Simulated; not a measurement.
Eu: the effect of functional

The system is Eu.

```
Eu
1.0
    -2.30300    2.30300    2.30300
     2.30300   -2.30300    2.30300
     2.30300    2.30300   -2.30300
Eu
1
Direct
  0.00000 0.00000 0.00000
```

Alike in all runs:

| Property | Result |
| --- | --- |
| Program | unnamed code |
| Task | band structure |
| Potentials or basis | all-electron LAPW, scalar-relativistic |
| Basis error allowed | 0.001 eV/atom |
| k mesh | 8 × 8 × 8 |
| Occupations | fermi-dirac, width 0.05 eV |
| Spin | collinear spin, ferromagnetic start |
| Starting moments | [7.0] μB |

Q: One run gave: pressure -1.5 GPa; moment 7.36 μB. Which functional did it use?
A. PBEsol
B. LDA
C. r2SCAN
D. PBE

A: D.

```csv
functional,cutoff,pressure (GPa),moment (μB)
PBE,157 eV,-1.5,7.36
PBEsol,157 eV,-2.5,7.37
LDA,158 eV,-3.5,7.29
r2SCAN,157 eV,-1.1,7.75
```

Caveats: an open f shell can end in a state above the lowest.

Not every run made on this cell is shown here.

Wall-clock times: LDA band structure, 3 s; PBE band structure, 3.3 s; PBEsol band structure, 3.4 s; r2SCAN band structure, 8.5 s. They ran on 2 threads of AMD EPYC 9R45 (Zen 5). This isn't a like-for-like benchmark. The hosts were shared, so the times are rough. The program was a development build.
